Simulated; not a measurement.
# Co: the effect of functional

The system is Co.

```
Co
1.0
     2.50453    0.00000    0.00000
    -1.25226    2.16899    0.00000
     0.00000    0.00000    4.07406
Co
2
Direct
  0.66667 0.33333 0.75000
  0.33333 0.66667 0.25000
```

The cell isn't the ideal one: volume scaled by 1.04.

Alike in all runs:

```yaml
Program: an electronic-structure code
Task: single point
Potentials_or_basis: all-electron LAPW, scalar-relativistic
Cutoff: 306 eV (chosen from the basis error)
Basis_error_allowed: 0.001 eV/atom
k_mesh: 12 × 12 × 7
Occupations: fermi-dirac, width 0.05 eV
Spin: collinear spin, ferromagnetic start
Starting_moments: "[2.0, 2.0] μB"
```

One run gave: pressure -13.3 GPa; moment 3.28 μB. Which functional did it use?
A. PBEsol
B. r2SCAN
C. LDA

A.

```csv
functional,pressure (GPa),moment (μB)
LDA,-21.5,3.19
PBEsol,-13.3,3.28
r2SCAN,-8.3,3.59
```

Timing: 3 timed runs behind this (inputs of 2 atoms) took 23 to 96 s of wall time each, on 2 threads of AMD EPYC 7R43 (Zen 3). The hosts were shared with other jobs. The program was a development build.
